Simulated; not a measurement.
# NbC (Niobocarbide) (Fm-3m): notebook

The runs below take NbC (Niobocarbide) through band structure, with PBEsol.

Program: an electronic-structure code. These are calculated values, not measurements. Logs are shortened: lines on timing, memory, paths and dates and some standing lists are left out, and cuts for length are marked.

**1. The crystal as given**

The structure is cubic, space group Fm-3m (No. 225). The conventional cell has a = 4.469 Å, b = 4.469 Å, c = 4.469 Å, α = 90.00°, β = 90.00°, γ = 90.00°. Around Nb (site symmetry m-3m) lie 6 C at 2.23 Å. Around C (site symmetry m-3m) lie 6 Nb at 2.23 Å.

**2. Band structure, PBEsol**

The input, input.yaml:

```yaml
crystal:
  lattice:
    - [0.0, 2.23455, 2.23455]
    - [2.23455, 0.0, 2.23455]
    - [2.23455, 2.23455, 0.0]
  atoms:
    - { symbol: Nb, position: [0.0, 0.0, 0.0] }
    - { symbol: C, position: [0.5, 0.5, 0.5] }
kpoints:
  mp_grid: { grid: [8, 8, 8] }
  band_path:
    path:
      - [0.0, 0.0, 0.0]
      - [0.5, 0.0, 0.5]
      - [0.5, 0.25, 0.75]
      - [0.375, 0.375, 0.75]
      - [0.0, 0.0, 0.0]
      - [0.5, 0.5, 0.5]
      - [0.625, 0.25, 0.625]
      - [0.5, 0.25, 0.75]
    npoints: 8
scf:
  occupations: { method: fermi_dirac, width: 0.05 }
hamiltonian:
  xc: pbesol
  pseudopotentials: { kind: all_electron, lapw: { basis_error: 0.001 } }
output:
  forces: true
  stress: true
  eigenvalues: true
```

Potentials or basis: all-electron LAPW, scalar-relativistic.

Command:

```console
dft run input.yaml --threads 1 --pin off --max-ram 3072MiB --backend cpu --events-out ev --progress --plain --runs-dir out
```

Log:

```text
Warning: RAYON_NUM_THREADS=1 ignored (pool sized by the plan → 1); use --threads N
LAPW: plane waves up to 8.698 Å⁻¹, error target 1.0e-3 eV per atom; small_component_spin mean_spin; C in spheres of 0.981 Å, 6 of its electrons in bands, Dirac shells []; Nb in spheres of 1.253 Å, 31 of its electrons in bands, Dirac shells [] (how accurate: hamiltonian.pseudopotentials.lapw.basis_error, Limitations)
Engine: dft, x86_64-unknown-linux-gnu
Pseudopotentials: kind: all_electron
Pseudopotential: Nb, LAPW, valence charge 31, lapw/all_electron/scalar/gaussian/Nb, Koelling and Harmon's equation, gaussian nucleus
Pseudopotential: C, LAPW, valence charge 6, lapw/all_electron/scalar/gaussian/C, Koelling and Harmon's equation, gaussian nucleus
Functional definition: PBEsol
  exchange = pbesol_x
  correlation = pbesol_c
Crystal: 2 atoms, lattice volume = 22.315 Å³
Basis set: ecut = 288.2450847550568 eV, 259 PW (Γ), exchange–correlation at level 2
Bands: 23, of which v1, the nominal top of the filled ones, is band 19 counted from 1 (18 counted from 0)
Symmetry: 48 space group operations
Space group: Fm-3m (ITA 225), of the structure as read, at distance tolerance 2.8e-5 Å
k-points: 29 of 512
Non-local potential: Nb, projectors of the file, none
Non-local potential: C, projectors of the file, none
Initial density: superposition of atomic densities (chi_scale 0.1, normalization cell, long waves kept (reshape's long-wave potential 0.00 eV rms))
Initial wavefunctions: plane waves of lowest kinetic energy (no species holds an atomic orbital)
Functional: x = pbesol(κ = 0.804, μ = 0.12345679012345678), c = pbesol(β = 0.046)
iter 1 solved again at ethr=2.41e-2 eV; its pass at ethr=1.00e-1 eV (dr2=8.92e0 eV) is discarded
SCF iter   1: F=—  HF=-104926.346792 eV  |F-HF|=—  |Δ(HF+E_count)|=         —  Δρ=1.75e-1  dr2=8.91e0  ethr=2.41e-2  ⟨swp⟩=2.0  Hψ=4236  notcnv=0
preconditioner: auto → Kerker (q_TF=auto, 2.968 Å⁻¹)  [metal: Δε(μ)=0.090 eV  Ē_g=20.106 eV  σ=0.050 eV  W_gap=0.42  n_scr=14 (ndim 8)  ℏωp=30.4 eV  f_vac=0.000  D(μ)=1.47/eV (n_scr^D=14)]
iter 2 solved again at ethr=4.69e-4 eV; its pass at ethr=2.41e-2 eV (dr2=1.74e-1 eV) is discarded
SCF iter   2: F=—  HF=-104922.825668 eV  |F-HF|=—  |Δ(HF+E_count)|=    3.52e0  Δρ=2.94e-2  dr2=1.74e-1  ethr=4.69e-4  ⟨swp⟩=2.0  Hψ=7384  notcnv=0
automatic band count: the SCF goes on with 27 bands, as 23 were too few: the levels above may hold too much charge
preconditioner: auto → none  [insulator: Δε(μ)=0.251 eV  Ē_g=13.952 eV  σ=0.050 eV  W_gap=0.65  n_scr=14 (ndim 8)  ℏωp=23.6 eV  f_vac=0.000  D(μ)=0.73/eV (n_scr^D=0)  ε∞_Penn≈3.9]
SCF iter   3: F=—  HF=-104922.779877 eV  |F-HF|=—  |Δ(HF+E_count)|=         —  Δρ=1.40e-2  dr2=2.78e-2  ethr=4.69e-4  ⟨swp⟩=2.0  Hψ=2202  notcnv=0
the basis was enlarged: its passes take 135.4 KiB over the memory plan, 1 of 1 planned eigensolver slots
SCF iter   4: F=—  HF=-104922.761599 eV  |F-HF|=—  |Δ(HF+E_count)|=   1.83e-2  Δρ=1.72e-3  dr2=7.12e-4  ethr=7.52e-5  ⟨swp⟩=2.0  Hψ=2347  notcnv=0
SCF iter   5: F=—  HF=-104922.761482 eV  |F-HF|=—  |Δ(HF+E_count)|=   1.17e-4  Δρ=4.50e-4  dr2=4.84e-5  ethr=1.93e-6  ⟨swp⟩=2.0  Hψ=2175  notcnv=0
SCF iter   6: F=—  HF=-104922.761467 eV  |F-HF|=—  |Δ(HF+E_count)|=   1.55e-5  Δρ=4.80e-5  dr2=6.25e-7  ethr=1.31e-7  ⟨swp⟩=2.0  Hψ=2175  notcnv=0
SCF iter   7: F=-104922.761467 eV  HF=-104922.761467 eV  |F-HF|=3.45e-8  |Δ(HF+E_count)|=   1.59e-7  Δρ=1.05e-5  dr2=2.03e-8  ethr=1.69e-9  ⟨swp⟩=2.0  Hψ=2175  notcnv=0
SCF 1 converged in 7 iterations: F = -104922.761467 eV  dr2 = 2.03e-8
NSCF: frozen V_eff on 57 k-points
SCF converged after 7 iterations
Free energy (F): -104922.761467 eV
Harris-Foulkes:  -104922.761467 eV  (|F-HF|=3.45e-8)
Internal energy: -104922.754984 eV  (E = F + TS)
E sigma→0 (E₀):  -104922.758225 eV
Entropy (-TS):   -0.006483 eV (-3.241 meV/atom)
Fermi energy:    20.618874 eV
--- Per-component energies (eV) ---
  E_band       = -4989.677990
  E_kinetic    = 108500.858046
  E_xc         = -3325.352553
  E_electrostatic = -210098.260478  (all electrons and nuclei)
  E_smearing   = -0.006483  (= −TS)
  E_closure    = 0.000000  (closes the sum)
  E_atoms      = -104900.971647  (free atoms, spherical and without spin; not in F)
  Σ components = -104922.761467   (vs F -104922.761467, Δ=0.00e0)
  Basis errors (estimates in eV, not in F): energy 3.8e-4 per atom: plane waves 3.4e-4 (1.9e-4 summed), levels above the bands 4.7e-145, relativity 1.1e-8, radial functions 4.4e-5, core shells 2.2e-13; eigenvalues (radial functions only) 3.9e-5; not estimated: angular momenta, meshes, grids; target (lapw.basis_error) 1.0e-3; muffin-tin radii C 0.981 Å, Nb 1.253 Å
--- Forces (eV/Å), atoms counted from 1 ---
  atom   1  Nb    -0.00000000     0.00000000     0.00000000
  atom   2  C      0.00000000    -0.00000000     0.00000000
  max |Σ_I F_I| component: 5.26e-31 eV/Å
--- Stress (GPa, compression-positive) ---
       -4.039377       0.000000       0.000000
        0.000000      -4.039377      -0.000000
        0.000000      -0.000000      -4.039377
  P = ⅓ Tr σ = -4.0394 GPa (-40.394 kbar)
--- Band table (eV; the first three rows and the last of 29) ---
  k-point 0: bands = ["-414.9877", "-323.1255", "-323.1255", "-323.1255", "-243.9369", "-172.9913", "-172.9913", "-172.9913", "-172.9885", "-172.9885", "-35.1190", "-10.8650", "-10.8650", "-10.8650", "7.0859", "19.1621", "19.1621", "19.1621", "20.2950", "20.2950", "20.2950", "20.8410", "20.8410", "28.1339", "30.3646", "42.7358", "42.7358"]
  k-point 1: bands = ["-414.9877", "-323.1255", "-323.1255", "-323.1255", "-243.9369", "-172.9913", "-172.9913", "-172.9913", "-172.9885", "-172.9885", "-35.1032", "-10.9977", "-10.8774", "-10.8774", "7.4774", "17.8234", "18.2225", "18.2225", "19.7605", "19.7605", "20.9247", "23.0942", "23.0942", "28.7964", "31.2730", "40.3166", "41.0547"]
  k-point 2: bands = ["-414.9877", "-323.1255", "-323.1255", "-323.1255", "-243.9369", "-172.9913", "-172.9913", "-172.9913", "-172.9885", "-172.9885", "-35.0649", "-11.3068", "-10.9072", "-10.9072", "8.5183", "15.8183", "16.6753", "16.6753", "20.7138", "20.7138", "21.6539", "25.8293", "25.8293", "29.5659", "33.0042", "37.5684", "37.5684"]
  k-point 28: bands = ["-414.9877", "-323.1255", "-323.1255", "-323.1255", "-243.9369", "-172.9913", "-172.9913", "-172.9913", "-172.9885", "-172.9885", "-34.9739", "-11.3892", "-11.3892", "-11.1735", "9.2593", "15.8548", "16.1020", "16.1020", "22.0402", "22.0402", "23.7582", "25.6960", "25.9399", "33.4616", "33.4616", "34.0659", "37.2774"]
```

bands.tsv:

```text
# k_distance	band_0	band_1	band_2	band_3	band_4	band_5	band_6	band_7	band_8	band_9	band_10	band_11	band_12	band_13	band_14	band_15	band_16	band_17	band_18	band_19	band_20	band_21	band_22	band_23	band_24	band_25	band_26
# fermi_ev = 20.618874
[... 67 lines left out ...]
6.610582	-435.606570	-343.744327	-343.744327	-343.744327	-264.555819	-193.610167	-193.610167	-193.610166	-193.607384	-193.607383	-55.592911	-32.029500	-31.988184	-31.789173	-11.363329	-4.809969	-4.488679	-4.485317	1.171956	1.644742	3.144623	5.042275	5.386175	12.625193	13.031717	13.381591	16.714652
6.672716	-435.606570	-343.744327	-343.744327	-343.744327	-264.555819	-193.610167	-193.610167	-193.610166	-193.607384	-193.607383	-55.592752	-32.008035	-32.008035	-31.792394	-11.359583	-4.764116	-4.516827	-4.516827	1.421349	1.421349	3.139339	5.077164	5.321053	12.842694	12.842694	13.447018	16.658548
```

It took 9 s on 1 thread of Intel Xeon Platinum 8259CL at 2.50GHz (Skylake/Cascade Lake), shared host; peak memory 0.31 GiB.

What came out:

```
Free energy             : -104922.7615 eV
Pressure                : -4.0 GPa
Band gap along the path : none (metal or under the smearing width)
```

Levels at the corners of the path, in eV from the Fermi level:
| point | band 15 | band 16 | band 17 | band 18 | band 19 | band 20 | band 21 | band 22 | band 23 | band 24 |
| --- | --- | --- | --- | --- | --- | --- | --- | --- | --- | --- |
| Γ | -13.53 | -1.46 | -1.46 | -1.46 | -0.32 | -0.32 | -0.32 | 0.22 | 0.22 | 7.52 |
| X | -12.18 | -4.34 | -3.97 | -1.42 | -1.42 | 1.87 | 3.13 | 3.13 | 6.41 | 9.86 |
| W | -11.36 | -4.76 | -4.52 | -4.52 | 1.42 | 1.42 | 3.14 | 5.08 | 5.32 | 12.84 |
| K | -11.45 | -5.30 | -4.34 | -3.62 | -0.44 | 2.37 | 3.32 | 5.48 | 5.79 | 11.71 |
| Γ | -13.53 | -1.46 | -1.46 | -1.46 | -0.32 | -0.32 | -0.32 | 0.22 | 0.22 | 7.52 |
| L | -9.82 | -7.71 | -5.25 | -5.25 | 2.02 | 2.02 | 3.46 | 5.60 | 8.85 | 8.85 |
| U | -11.45 | -5.30 | -4.34 | -3.62 | -0.44 | 2.37 | 3.32 | 5.48 | 5.79 | 11.71 |
| W | -11.36 | -4.76 | -4.52 | -4.52 | 1.42 | 1.42 | 3.14 | 5.08 | 5.32 | 12.84 |

Caveat: the k mesh is thin for a metal, which can move the energy by tens of meV per atom.

**3. Band structure, PBEsol, spin-orbit coupling, no magnetisation**

Edit input.yaml of step 2 so:

```diff
@@ -26,2 +26,5 @@
   pseudopotentials: { kind: all_electron, lapw: { basis_error: 0.001 } }
+magnetization:
+  noncollinear: true
+  spin_orbit: true
 output:
```

Potentials or basis: all-electron LAPW, relativistic spinors.

Command:

```console
dft run input.yaml --threads 1 --pin off --max-ram 3072MiB --backend cpu --events-out ev --progress --plain --runs-dir out
```

It took 65 s on 1 thread of Intel Xeon Platinum 8259CL at 2.50GHz (Skylake/Cascade Lake), shared host; peak memory 0.47 GiB.

The run converged. Its results:

| Item | Value |
| --- | --- |
| Free energy | -104936.3780 eV |
| Pressure | -4.1 GPa |
| Band gap along the path | none (metal or under the smearing width) |

Levels at the corners of the path, in eV from the Fermi level:
| point | band 34 | band 35 | band 36 | band 37 | band 38 | band 39 | band 40 | band 41 | band 42 | band 43 |
| --- | --- | --- | --- | --- | --- | --- | --- | --- | --- | --- |
| Γ | -1.49 | -1.39 | -1.39 | -0.37 | -0.37 | -0.30 | -0.30 | -0.30 | -0.30 | 0.23 |
| X | -3.98 | -1.49 | -1.49 | -1.34 | -1.34 | 1.87 | 1.87 | 3.08 | 3.08 | 3.19 |
| W | -4.60 | -4.44 | -4.44 | 1.42 | 1.42 | 1.42 | 1.42 | 3.14 | 3.14 | 5.08 |
| K | -4.35 | -3.61 | -3.61 | -0.44 | -0.44 | 2.37 | 2.37 | 3.32 | 3.32 | 5.48 |
| Γ | -1.49 | -1.39 | -1.39 | -0.37 | -0.37 | -0.30 | -0.30 | -0.30 | -0.30 | 0.23 |
| L | -5.27 | -5.24 | -5.24 | 2.02 | 2.02 | 2.03 | 2.03 | 3.47 | 3.47 | 5.59 |
| U | -4.35 | -3.61 | -3.61 | -0.44 | -0.44 | 2.37 | 2.37 | 3.32 | 3.32 | 5.48 |
| W | -4.60 | -4.44 | -4.44 | 1.42 | 1.42 | 1.42 | 1.42 | 3.14 | 3.14 | 5.08 |

Caveat: the k mesh is thin for a metal, which can move the energy by tens of meV per atom.
